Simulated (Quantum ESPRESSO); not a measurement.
## NbAl3 under changes of volume

One of the cells (15.774 Å³/atom); the others are scaled copies at fixed shape and fractional positions:

```
Nb Al
1.0
    -1.91698    1.91698    4.29245
     1.91698   -1.91698    4.29245
     1.91698    1.91698   -4.29245
Nb Al
1 3
Cartesian
  0.0000 0.0000 0.0000
  1.9170 0.0000 2.1462
  0.0000 1.9170 2.1462
  0.0000 0.0000 4.2925
```

The cell comes from a database or a generator and needn't be the stable form of this composition.

- Program: Quantum ESPRESSO 7.5
- Functional: PBE
- Potentials or basis: PseudoDojo 0.4.1 SR PBE standard
- Cutoff: 1116 eV
- Density cutoff: 4463 eV
- k mesh: 10 × 10 × 10
- Occupations: fermi-dirac, width 0.05 eV
- Spin: no spin polarisation

```tsv
volume (Å³/atom)	energy over the lowest point (meV/atom)	pressure (GPa)
14.828	37.80	11.2
15.143	19.27	7.7
15.459	7.20	4.6
15.774	?	?
16.089	0.00	-0.8
16.405	3.81	-3.1
16.720	11.95	-5.2
```

Problem. What does the run at 15.774 Å³/atom give?

Solution. Energy over the lowest point 0.96 meV/atom; pressure 1.8 GPa.

Worked out: A Birch-Murnaghan fit of order 3 (a polynomial in V^(-2/3)) to the other rows has its minimum at 15.99 Å³/atom with B0 = V·E''(V) = 127 GPa and B' = 4.1 at fixed shape and positions, which overstates the stiffness. It gives 0.96 meV/atom at 15.774 Å³/atom, against the run's 0.96, and -dE/dV = 1.8 GPa, against 1.8.

Energies are extrapolated to zero smearing.

Timing: 7 timed runs behind this (PBE single point; inputs of 4 atoms) needed 4.7 to 4.8 min of wall time each (median 4.8 min), on one thread of Arm Neoverse V1. Launch command: `OMP_NUM_THREADS=1 pw.x -in pw.in > pw.out`. The hosts were shared, so the times are rough.
